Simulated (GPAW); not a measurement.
Input of a GPAW 26.7.0 run:

run.py

```python
from ase.dft.bandgap import bandgap
from ase.io import read, write
from ase.units import GPa
from gpaw import GPAW, PW

atoms = read('GaP.xyz')

calc = GPAW(mode=PW(600),
            xc='PBE',
            kpts={'size': (8, 8, 4), 'gamma': True},
            occupations={'name': 'methfessel-paxton', 'order': 0, 'width': 0.024},
            nbands=18,
            convergence={'density': 1e-05, 'energy': 1e-05},
            maxiter=150,
            txt='gpaw.txt')
atoms.calc = calc
energy = atoms.get_potential_energy()
forces = atoms.get_forces()
stress = atoms.get_stress()
calc.write('gs.gpw')
write('result.traj', atoms)
print(f'Energy: {energy:.6f} eV')
print('Forces (eV/A):')
print(forces.round(4))
print('Stress (GPa):', (stress / GPa).round(3))
print('Fermi level:', round(calc.get_fermi_level(), 4), 'eV')
print(f'Gap: {bandgap(calc)[0]:.4f} eV, direct: {bandgap(calc, direct=True)[0]:.4f} eV')
```

File GaP.xyz:

```xyz
4
Lattice="3.8417188846 0.0000000000 0.0000000000 -1.9208594423 3.3270261483 0.0000000000 0.0000000000 0.0000000000 6.3329327300" Properties=species:S:1:pos:R:3 pbc="T T T"
Ga    -0.0000000002      2.2180174323      0.0003450815
Ga     1.9208594425      1.1090087160      3.1668114465
P     -0.0000000002      2.2180174323      2.3681717595
P      1.9208594425      1.1090087160      5.5346381245
```

Potentials or basis: GPAW PAW data sets (gpaw-data 1.2.1), pw.

Run with:

```bash
$ OMP_NUM_THREADS=1 python run.py
```

Question: Estimate the pressure.

Answer: 4.5 GPa.

Question: What does it give for the largest force?

Answer: 0.012 eV/Å.

Question: Predict the band gap on the k mesh.

Answer: 1.41 eV, direct.

Forces in eV/Å, atoms in the order of the input:
```
Ga   0.000  0.000  0.012
Ga   0.000  0.000  0.012
P    0.000  0.000 -0.012
P    0.000  0.000 -0.012
```

 A hybrid or GW would open this gap; PBE tends to underestimate it.

Time and hardware: the PBE single point behind this (4 atoms in its input) took 24 s on one thread of Arm Neoverse V2. The host was shared with other jobs, which can slow a run.
